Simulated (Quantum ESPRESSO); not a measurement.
# Zn (Fm-3m) in Quantum ESPRESSO: settings compared

The runs below take Zn through band structure, single point, equation of state, with PBEsol, LDA.

Everything below comes from runs of Quantum ESPRESSO 7.5. Logs are shortened: lines on timing, memory, paths and dates and some standing lists are left out, and cuts for length are marked.

## 1. The structure

The structure is cubic, space group Fm-3m (No. 225). Conventional cell: a = 3.930 Å, b = 3.930 Å, c = 3.930 Å, α = 90.00°, β = 90.00°, γ = 90.00°. Zn (site symmetry m-3m) is surrounded by 12 Zn at 2.78 Å.

This isn't the form of Zn at room conditions, which is hcp.

## 2. Band structure, PBEsol

pw.in

```
&CONTROL
  calculation = 'scf'
  prefix = 'pwscf'
  outdir = './tmp'
  pseudo_dir = './pseudo'
  tprnfor = .true.
  tstress = .true.
  disk_io = 'low'
/
&SYSTEM
  ibrav = 0
  nat = 1
  ntyp = 1
  ecutwfc = 56
  ecutrho = 448
  nbnd = 16
  occupations = 'smearing'
  smearing = 'fd'
  degauss = 0.00367493
/
&ELECTRONS
  conv_thr = 2d-10
  electron_maxstep = 120
  mixing_beta = 0.5
/
ATOMIC_SPECIES
Zn    65.3800 zn_pbesol_v1.uspp.F.UPF
CELL_PARAMETERS angstrom
   0.0000000000    1.9647760000    1.9647760000
   1.9647760000    0.0000000000    1.9647760000
   1.9647760000    1.9647760000    0.0000000000
ATOMIC_POSITIONS crystal
Zn     0.0000000000    0.0000000000    0.0000000000
K_POINTS automatic
12 12 12 0 0 0
```

bands.in

```
&CONTROL
  calculation = 'bands'
  prefix = 'pwscf'
  outdir = './tmp'
  pseudo_dir = './pseudo'
  disk_io = 'low'
  verbosity = 'high'
/
&SYSTEM
  ibrav = 0
  nat = 1
  ntyp = 1
  ecutwfc = 56
  ecutrho = 448
  nbnd = 16
  occupations = 'smearing'
  smearing = 'fd'
  degauss = 0.00367493
/
&ELECTRONS
  conv_thr = 1d-08
  electron_maxstep = 120
  mixing_beta = 0.5
  diago_full_acc = .true.
  startingwfc = 'random'
/
ATOMIC_SPECIES
Zn    65.3800 zn_pbesol_v1.uspp.F.UPF
CELL_PARAMETERS angstrom
   0.0000000000    1.9647760000    1.9647760000
   1.9647760000    0.0000000000    1.9647760000
   1.9647760000    1.9647760000    0.0000000000
ATOMIC_POSITIONS crystal
Zn     0.0000000000    0.0000000000    0.0000000000
K_POINTS crystal
60
 0.0000000000  0.0000000000  0.0000000000 1
 0.0625000000  0.0000000000  0.0625000000 1
 0.1250000000  0.0000000000  0.1250000000 1
 0.1875000000  0.0000000000  0.1875000000 1
 0.2500000000  0.0000000000  0.2500000000 1
 0.3125000000  0.0000000000  0.3125000000 1
 0.3750000000  0.0000000000  0.3750000000 1
 0.4375000000  0.0000000000  0.4375000000 1
 0.5000000000  0.0000000000  0.5000000000 1
 0.5000000000  0.0625000000  0.5625000000 1
 0.5000000000  0.1250000000  0.6250000000 1
 0.5000000000  0.1875000000  0.6875000000 1
 0.5000000000  0.2500000000  0.7500000000 1
 0.4375000000  0.3125000000  0.7500000000 1
 0.3750000000  0.3750000000  0.7500000000 1
 0.3375000000  0.3375000000  0.6750000000 1
 0.3000000000  0.3000000000  0.6000000000 1
 0.2625000000  0.2625000000  0.5250000000 1
 0.2250000000  0.2250000000  0.4500000000 1
 0.1875000000  0.1875000000  0.3750000000 1
 0.1500000000  0.1500000000  0.3000000000 1
 0.1125000000  0.1125000000  0.2250000000 1
 0.0750000000  0.0750000000  0.1500000000 1
 0.0375000000  0.0375000000  0.0750000000 1
 0.0000000000  0.0000000000  0.0000000000 1
 0.0625000000  0.0625000000  0.0625000000 1
 0.1250000000  0.1250000000  0.1250000000 1
 0.1875000000  0.1875000000  0.1875000000 1
 0.2500000000  0.2500000000  0.2500000000 1
 0.3125000000  0.3125000000  0.3125000000 1
 0.3750000000  0.3750000000  0.3750000000 1
 0.4375000000  0.4375000000  0.4375000000 1
 0.5000000000  0.5000000000  0.5000000000 1
 0.5250000000  0.4500000000  0.5250000000 1
 0.5500000000  0.4000000000  0.5500000000 1
 0.5750000000  0.3500000000  0.5750000000 1
 0.6000000000  0.3000000000  0.6000000000 1
 0.6250000000  0.2500000000  0.6250000000 1
 0.5833333333  0.2500000000  0.6666666667 1
 0.5416666667  0.2500000000  0.7083333333 1
 0.5000000000  0.2500000000  0.7500000000 1
 0.5000000000  0.2857142857  0.7142857143 1
 0.5000000000  0.3214285714  0.6785714286 1
 0.5000000000  0.3571428571  0.6428571429 1
 0.5000000000  0.3928571429  0.6071428571 1
 0.5000000000  0.4285714286  0.5714285714 1
 0.5000000000  0.4642857143  0.5357142857 1
 0.5000000000  0.5000000000  0.5000000000 1
 0.4821428571  0.4821428571  0.5357142857 1
 0.4642857143  0.4642857143  0.5714285714 1
 0.4464285714  0.4464285714  0.6071428571 1
 0.4285714286  0.4285714286  0.6428571429 1
 0.4107142857  0.4107142857  0.6785714286 1
 0.3928571429  0.3928571429  0.7142857143 1
 0.3750000000  0.3750000000  0.7500000000 1
 0.6250000000  0.2500000000  0.6250000000 1
 0.5937500000  0.1875000000  0.5937500000 1
 0.5625000000  0.1250000000  0.5625000000 1
 0.5312500000  0.0625000000  0.5312500000 1
 0.5000000000  0.0000000000  0.5000000000 1
```

Potentials or basis: GBRV 1.5 PBEsol.

On the command line:

```sh
$ OMP_NUM_THREADS=1 mpirun -n 2 pw.x -nk 2 -in pw.in > pw.out
$ OMP_NUM_THREADS=1 mpirun -n 2 pw.x -nk 2 -in bands.in > bands.out
```

pw.out:

```text
This program is part of the open-source Quantum ESPRESSO suite
     for quantum simulation of materials; please cite
         "P. Giannozzi et al., J. Phys.:Condens. Matter 21 395502 (2009);
         "P. Giannozzi et al., J. Phys.:Condens. Matter 29 465901 (2017);
         "P. Giannozzi et al., J. Chem. Phys. 152 154105 (2020);
     in publications or presentations arising from this work. More details at

     Message from routine setup:
     using ibrav=0 with symmetry is DISCOURAGED, use correct ibrav instead

     K-points division:     npool     =       2
     Subspace diagonalization in iterative solution of the eigenvalue problem:
     a serial algorithm will be used

     G-vector sticks info
     --------------------
     sticks:   dense  smooth     PW     G-vecs:    dense   smooth      PW
     Sum         847     433    139                16361     5817    1067

     Using Slab Decomposition

     bravais-lattice index     =            0
     lattice parameter (alat)  =       5.2508  a.u.
     unit-cell volume          =     102.3684 (a.u.)^3
     number of atoms/cell      =            1
     number of atomic types    =            1
     number of electrons       =        20.00
     number of Kohn-Sham states=           16
     kinetic-energy cutoff     =      56.0000  Ry
     charge density cutoff     =     448.0000  Ry
     scf convergence threshold =      2.0E-10
     mixing beta               =       0.5000
     number of iterations used =            8  plain     mixing
     Exchange-correlation= SLA  PW   PSX  PSC
                           (   1   4  10   8   0   0   0)

     celldm(1)=   5.250817  celldm(2)=   0.000000  celldm(3)=   0.000000
     celldm(4)=   0.000000  celldm(5)=   0.000000  celldm(6)=   0.000000

     crystal axes: (cart. coord. in units of alat)
               a(1) = (   0.000000   0.707107   0.707107 )
               a(2) = (   0.707107   0.000000   0.707107 )
               a(3) = (   0.707107   0.707107   0.000000 )

     reciprocal axes: (cart. coord. in units 2 pi/alat)
               b(1) = ( -0.707107  0.707107  0.707107 )
               b(2) = (  0.707107 -0.707107  0.707107 )
               b(3) = (  0.707107  0.707107 -0.707107 )

     PseudoPot. # 1 for Zn read from file:
     zn_pbesol_v1.uspp.F.UPF
     Pseudo is Ultrasoft, Zval = 20.0
     Generated by new atomic code, or converted to UPF format
     Using radial grid of  943 points,  6 beta functions with:
                l(1) =   0
                l(2) =   0
                l(3) =   1
                l(4) =   1
                l(5) =   2
                l(6) =   2
     Q(r) pseudized with  8 coefficients,  rinner =    1.100   1.100   1.100
                                                       1.100   1.100

     atomic species   valence    mass     pseudopotential
     Zn               20.00    65.38000     Zn( 1.00)

     48 Sym. Ops., with inversion, found

   Cartesian axes

     site n.     atom                  positions (alat units)
         1        Zn     tau(   1) = (   0.0000000   0.0000000   0.0000000  )

     number of k points=    72  Fermi-Dirac smearing, width (Ry)=  0.0037
                       cart. coord. in units 2pi/alat
        k(    1) = (   0.0000000   0.0000000   0.0000000), wk =   0.0011574
        k(    2) = (   0.0589256   0.0589256  -0.0589256), wk =   0.0092593
        k(    3) = (   0.1178511   0.1178511  -0.1178511), wk =   0.0092593
        k(    4) = (   0.1767767   0.1767767  -0.1767767), wk =   0.0092593
        k(    5) = (   0.2357023   0.2357023  -0.2357023), wk =   0.0092593
        k(    6) = (   0.2946278   0.2946278  -0.2946278), wk =   0.0092593
[... 64 lines left out ...]
        k(   71) = (  -0.7071068   0.2357023   0.0000000), wk =   0.0138889
        k(   72) = (  -0.7071068   0.3535534   0.0000000), wk =   0.0069444

     Dense  grid:    16361 G-vectors     FFT dimensions: (  36,  36,  36)

     Smooth grid:     5817 G-vectors     FFT dimensions: (  25,  25,  25)

     Initial potential from superposition of free atoms

     starting charge      19.9999, renormalised to      20.0000
     Starting wfcs are   13 randomized atomic wfcs +    3 random wfcs

     Self-consistent Calculation

     iteration #  1     ecut=    56.00 Ry     beta= 0.50
     Davidson diagonalization with overlap
     ethr =  1.00E-02,  avg # of iterations =  4.4

     Threshold (ethr) on eigenvalues was too large:
     Diagonalizing with lowered threshold

     Davidson diagonalization with overlap
     ethr =  1.76E-04,  avg # of iterations =  1.4

     total energy              =    -461.22651390 Ry
     estimated scf accuracy    <       0.03491663 Ry

     iteration #  2     ecut=    56.00 Ry     beta= 0.50
     Davidson diagonalization with overlap
     ethr =  1.75E-04,  avg # of iterations =  2.0
[... 43 lines left out ...]
     total energy              =    -461.23915584 Ry
     estimated scf accuracy    <          2.4E-10 Ry

     iteration #  9     ecut=    56.00 Ry     beta= 0.50
     Davidson diagonalization with overlap
     ethr =  1.22E-12,  avg # of iterations =  1.9

     End of self-consistent calculation

          k = 0.0000 0.0000 0.0000 (   725 PWs)   bands (ev):

  -112.7967 -67.0979 -67.0979 -67.0979   2.9746   5.7846   5.7846   5.7846
     6.1675   6.1675  31.5648  31.5648  31.5648  31.9381  34.1308  34.1308

          k = 0.0589 0.0589-0.0589 (   728 PWs)   bands (ev):

  -112.7966 -67.0993 -67.0981 -67.0981   3.1837   5.7680   5.8079   5.8079
     6.1611   6.1611  28.4524  30.9447  30.9447  31.7668  35.0961  35.0961
[... 298 lines left out ...]
  -112.7940 -67.1166 -67.1087 -67.1060   5.2525   5.3360   6.1824   6.3302
     6.4995  12.5109  16.4537  17.7343  20.8095  28.2232  31.3453  41.8512

          k =-0.0000-0.4714 0.5893 (   720 PWs)   bands (ev):

  -112.7940 -67.1149 -67.1110 -67.1053   5.3347   5.4832   6.0103   6.2436
     6.4646  14.2650  15.0276  16.0941  21.4872  28.7253  34.9182  40.2307

          k =-0.7071 0.1179-0.0000 (   720 PWs)   bands (ev):

  -112.7940 -67.1179 -67.1074 -67.1066   5.1604   5.2276   6.3778   6.3915
     6.5267  12.7499  15.2517  20.0567  20.4161  27.4544  28.4244  45.0805

          k =-0.2357-0.4714 0.7071 (   728 PWs)   bands (ev):

  -112.7945 -67.1142 -67.1072 -67.1033   5.4962   5.5241   5.7954   6.2618
     6.3088   9.2529  18.9419  19.4668  22.6636  32.0280  32.3323  36.4270

          k =-0.1768-0.4125 0.6482 (   723 PWs)   bands (ev):
[... 26 lines left out ...]
  -112.7940 -67.1157 -67.1096 -67.1066   5.3308   5.4016   6.0402   6.2713
     6.5268  13.8981  15.7843  17.6895  18.5290  31.0685  31.9778  39.9825

          k =-0.7071 0.3536 0.0000 (   724 PWs)   bands (ev):

  -112.7940 -67.1126 -67.1126 -67.1066   5.4376   5.6835   5.6835   6.1898
     6.5269  15.5875  15.5875  16.4195  17.3898  34.9208  35.2778  35.2778

     the Fermi energy is    13.2957 ev

!    total energy              =    -461.23915584 Ry
     estimated scf accuracy    <          3.3E-12 Ry
     smearing contrib. (-TS)   =      -0.00024389 Ry
     internal energy E=F+TS    =    -461.23891195 Ry

     The total energy is F=E-TS. E is the sum of the following terms:
     one-electron contribution =    -359.43852942 Ry
     hartree contribution      =     186.88308753 Ry
     xc contribution           =     -41.71338037 Ry
     ewald contribution        =    -246.97008970 Ry

     convergence has been achieved in   9 iterations

     Forces acting on atoms (cartesian axes, Ry/au):

     atom    1 type  1   force =     0.00000000    0.00000000    0.00000000

     Total force =     0.000000     Total SCF correction =     0.000000

     Computing stress (Cartesian axis) and pressure

          total   stress  (Ry/bohr**3)                   (kbar)     P=      -51.68
  -0.00035134   0.00000000   0.00000000          -51.68        0.00        0.00
   0.00000000  -0.00035134   0.00000000            0.00      -51.68        0.00
   0.00000000   0.00000000  -0.00035134            0.00        0.00      -51.68

=------------------------------------------------------------------------------=
   JOB DONE.
=------------------------------------------------------------------------------=
```

Wall time 9.4 s (2 MPI ranks of Arm Neoverse V2, shared host); peak memory 0.18 GiB.

What came out:

```
Free energy            : -6275.4784 eV
Pressure               : -5.2 GPa
Band gap on the k mesh : none (metal or under the smearing width)
```

Levels at the corners of the path, in eV from the Fermi level:
| point | band 7 | band 8 | band 9 | band 10 | band 11 | band 12 | band 13 | band 14 |
| --- | --- | --- | --- | --- | --- | --- | --- | --- |
| Γ | -7.51 | -7.51 | -7.13 | -7.13 | 18.27 | 18.27 | 18.27 | 18.64 |
| X | -6.86 | -6.77 | -6.77 | -0.97 | 1.78 | 8.41 | 8.41 | 12.09 |
| W | -7.61 | -7.11 | -6.77 | 2.29 | 2.29 | 3.12 | 4.09 | 21.63 |
| K | -7.21 | -7.04 | -6.86 | 0.80 | 1.60 | 2.70 | 9.95 | 13.45 |
| Γ | -7.51 | -7.51 | -7.13 | -7.13 | 18.27 | 18.27 | 18.27 | 18.64 |
| L | -7.52 | -6.84 | -6.84 | -2.87 | -1.32 | 15.24 | 15.24 | 17.25 |
| U | -7.21 | -7.04 | -6.86 | 0.80 | 1.60 | 2.70 | 9.95 | 13.45 |
| W | -7.61 | -7.11 | -6.77 | 2.29 | 2.29 | 3.12 | 4.09 | 21.63 |
| L | -7.52 | -6.84 | -6.84 | -2.87 | -1.32 | 15.24 | 15.24 | 17.25 |
| K | -7.21 | -7.04 | -6.86 | 0.80 | 1.60 | 2.70 | 9.95 | 13.45 |
| U | -7.21 | -7.04 | -6.86 | 0.80 | 1.60 | 2.70 | 9.95 | 13.45 |
| X | -6.86 | -6.77 | -6.77 | -0.97 | 1.78 | 8.41 | 8.41 | 12.09 |

## 3. Single point, LDA, 14.26 Å³/atom

pw.in: that of step 2 with these lines changed.

```diff
@@ -7,3 +7,3 @@
   tstress = .true.
-  disk_io = 'low'
+  disk_io = 'nowf'
 /
@@ -26,7 +26,7 @@
 ATOMIC_SPECIES
-Zn    65.3800 zn_pbesol_v1.uspp.F.UPF
+Zn    65.3800 zn_lda_v1.uspp.F.UPF
 CELL_PARAMETERS angstrom
-   0.0000000000    1.9647760000    1.9647760000
-   1.9647760000    0.0000000000    1.9647760000
-   1.9647760000    1.9647760000    0.0000000000
+   0.0000000000    1.9246672763    1.9246672763
+   1.9246672763    0.0000000000    1.9246672763
+   1.9246672763    1.9246672763    0.0000000000
 ATOMIC_POSITIONS crystal
```

Potentials or basis: GBRV 1.5 LDA.

On the command line:

```sh
$ OMP_NUM_THREADS=1 mpirun -n 2 pw.x -nk 2 -in pw.in > pw.out
```

It took 5.8 s on 2 MPI ranks of Arm Neoverse V2, shared host; peak memory 0.18 GiB.

It converged, with:

- Free energy: -6275.4755 eV
- Pressure: -4.7 GPa
- Band gap on the k mesh: none (metal or under the smearing width)

## 4. Single point, LDA, 14.56 Å³/atom

pw.in: that of step 3 with these lines changed.

```diff
@@ -28,5 +28,5 @@
 CELL_PARAMETERS angstrom
-   0.0000000000    1.9246672763    1.9246672763
-   1.9246672763    0.0000000000    1.9246672763
-   1.9246672763    1.9246672763    0.0000000000
+   0.0000000000    1.9382217178    1.9382217178
+   1.9382217178    0.0000000000    1.9382217178
+   1.9382217178    1.9382217178    0.0000000000
 ATOMIC_POSITIONS crystal
```

On the command line:

```sh
$ OMP_NUM_THREADS=1 mpirun -n 2 pw.x -nk 2 -in pw.in > pw.out
```

It took 5.8 s on 2 MPI ranks of Arm Neoverse V2, shared host; peak memory 0.18 GiB.

It converged, with:

| Quantity | Value |
| --- | --- |
| Free energy | -6275.4655 eV |
| Pressure | -6.2 GPa |
| Band gap on the k mesh | none (metal or under the smearing width) |

## 5. Single point, LDA, 14.87 Å³/atom

pw.in: that of step 4 with these lines changed.

```diff
@@ -28,5 +28,5 @@
 CELL_PARAMETERS angstrom
-   0.0000000000    1.9382217178    1.9382217178
-   1.9382217178    0.0000000000    1.9382217178
-   1.9382217178    1.9382217178    0.0000000000
+   0.0000000000    1.9515891866    1.9515891866
+   1.9515891866    0.0000000000    1.9515891866
+   1.9515891866    1.9515891866    0.0000000000
 ATOMIC_POSITIONS crystal
```

On the command line:

```sh
$ OMP_NUM_THREADS=1 mpirun -n 2 pw.x -nk 2 -in pw.in > pw.out
```

It took 5.9 s on 2 MPI ranks of Arm Neoverse V2, shared host; peak memory 0.18 GiB.

It converged, with:

```
Free energy            : -6275.4529 eV
Pressure               : -7.4 GPa
Band gap on the k mesh : none (metal or under the smearing width)
```

## 6. Single point, LDA, 15.17 Å³/atom

pw.in: that of step 5 with these lines changed.

```diff
@@ -28,5 +28,5 @@
 CELL_PARAMETERS angstrom
-   0.0000000000    1.9515891866    1.9515891866
-   1.9515891866    0.0000000000    1.9515891866
-   1.9515891866    1.9515891866    0.0000000000
+   0.0000000000    1.9647760000    1.9647760000
+   1.9647760000    0.0000000000    1.9647760000
+   1.9647760000    1.9647760000    0.0000000000
 ATOMIC_POSITIONS crystal
```

Potentials or basis: GBRV 1.5 LDA.

On the command line:

```sh
$ OMP_NUM_THREADS=1 mpirun -n 2 pw.x -nk 2 -in pw.in > pw.out
```

Wall time 6 s (2 MPI ranks of Arm Neoverse V2, shared host); peak memory 0.18 GiB.

The run converged. Its results:

```
Free energy            : -6275.4381 eV
Pressure               : -8.5 GPa
Band gap on the k mesh : none (metal or under the smearing width)
```

## 7. Single point, LDA, 15.47 Å³/atom

pw.in: that of step 6 with these lines changed.

```diff
@@ -28,5 +28,5 @@
 CELL_PARAMETERS angstrom
-   0.0000000000    1.9647760000    1.9647760000
-   1.9647760000    0.0000000000    1.9647760000
-   1.9647760000    1.9647760000    0.0000000000
+   0.0000000000    1.9777881408    1.9777881408
+   1.9777881408    0.0000000000    1.9777881408
+   1.9777881408    1.9777881408    0.0000000000
 ATOMIC_POSITIONS crystal
```

On the command line:

```sh
$ OMP_NUM_THREADS=1 mpirun -n 2 pw.x -nk 2 -in pw.in > pw.out
```

It took 6 s on 2 MPI ranks of Arm Neoverse V2, shared host; peak memory 0.18 GiB.

Results (log left out):

| Item | Value |
| --- | --- |
| Free energy | -6275.4213 eV |
| Pressure | -9.5 GPa |
| Band gap on the k mesh | none (metal or under the smearing width) |

## 8. Single point, LDA, 15.78 Å³/atom

pw.in: that of step 7 with these lines changed.

```diff
@@ -28,5 +28,5 @@
 CELL_PARAMETERS angstrom
-   0.0000000000    1.9777881408    1.9777881408
-   1.9777881408    0.0000000000    1.9777881408
-   1.9777881408    1.9777881408    0.0000000000
+   0.0000000000    1.9906312808    1.9906312808
+   1.9906312808    0.0000000000    1.9906312808
+   1.9906312808    1.9906312808    0.0000000000
 ATOMIC_POSITIONS crystal
```

On the command line:

```sh
$ OMP_NUM_THREADS=1 mpirun -n 2 pw.x -nk 2 -in pw.in > pw.out
```

Run time: 6.1 s. Hardware: 2 MPI ranks of Arm Neoverse V2, shared host; peak memory 0.18 GiB.

Results (log left out):

* Free energy: -6275.4029 eV
* Pressure: -10.3 GPa
* Band gap on the k mesh: none (metal or under the smearing width)

## 9. Single point, LDA, 16.08 Å³/atom

pw.in: that of step 8 with these lines changed.

```diff
@@ -28,5 +28,5 @@
 CELL_PARAMETERS angstrom
-   0.0000000000    1.9906312808    1.9906312808
-   1.9906312808    0.0000000000    1.9906312808
-   1.9906312808    1.9906312808    0.0000000000
+   0.0000000000    2.0033108028    2.0033108028
+   2.0033108028    0.0000000000    2.0033108028
+   2.0033108028    2.0033108028    0.0000000000
 ATOMIC_POSITIONS crystal
```

Potentials or basis: GBRV 1.5 LDA.

On the command line:

```sh
$ OMP_NUM_THREADS=1 mpirun -n 2 pw.x -nk 2 -in pw.in > pw.out
```

It took 5.1 s on 2 MPI ranks of Arm Neoverse V2, shared host; peak memory 0.18 GiB.

Results (log left out):

| Quantity | Value |
| --- | --- |
| Free energy | -6275.3832 eV |
| Pressure | -10.9 GPa |
| Band gap on the k mesh | none (metal or under the smearing width) |

## 10. Equation of state, LDA

Potentials or basis: GBRV 1.5 LDA.

No new run: the results of the series are fitted here.

What came out:

| Item | Value |
| --- | --- |
| Equilibrium volume | 13.54 Å³/atom (rough: see the caveat) |
| Bulk modulus | 101 GPa (rough) |

Energy against volume, from the lowest point:
| volume (Å³/atom) | energy (meV/atom) |
| --- | --- |
| 14.259 | 0.00 |
| 14.563 | 10.01 |
| 14.866 | 22.60 |
| 15.169 | 37.42 |
| 15.473 | 54.19 |
| 15.776 | 72.58 |
| 16.080 | 92.34 |

Caveat: the minimum lies near or beyond the end of the volumes run.
